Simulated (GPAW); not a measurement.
HgTe (Coloradoite):

```
Hg Te
1.0
     0.00000    3.21450    3.21450
     3.21450    0.00000    3.21450
     3.21450    3.21450    0.00000
Hg Te
1 1
Direct
  0.00000 0.00000 0.00000
  0.75000 0.75000 0.75000
```

| Item | Value |
| --- | --- |
| Program | GPAW 26.7.0 |
| Task | relaxation of cell and atoms |
| Functional | PBE |
| Dispersion | D3(BJ) |
| Potentials or basis | GPAW PAW data sets (gpaw-data 1.2.1) |
| Cutoff | 600 eV |
| Basis | pw |
| k mesh | 7 × 7 × 7 |
| Occupations | fermi-dirac, width 0.05 eV |
| Spin | no spin polarisation |

At the start: pressure 2.5 GPa; volume 33.22 Å³/atom.

Q: How do energy, volume and symmetry change on relaxing?

A: Over 4 steps the energy falls by 13.5 meV/atom and the volume is 35.04 Å³/atom (+5.5 %); space group F-43m (No. 216, to 0.05 Å).

The path:
```
step  energy change (eV)  largest force (eV/Å)  pressure (GPa)  volume (Å³)
   1              0.0000                0.0000            2.46        66.43
   2             -0.0100                0.0000            1.91        67.16
   3             -0.0268                0.0000            0.14        69.85
   4             -0.0269                0.0000            0.01        70.07
```

Final structure:
```xyz
2
Lattice="0.0000 3.2722 3.2722 3.2722 0.0000 3.2722 3.2722 3.2722 0.0000" Properties=species:S:1:pos:R:3 pbc="T T T"
Hg    0.0000    0.0000    0.0000
Te    4.9083    4.9083    4.9083
```

Caveat: the real-space grid changes only in steps as the cell moves; pairwise dispersion overbinds metals, which lowers pressure and volume.

Timing: the PBE+D3(BJ) cell relaxation behind this (2 atoms in its input) took 37 s of wall time on one thread of Intel Xeon 6975P-C (Granite Rapids). The host was shared with other jobs.
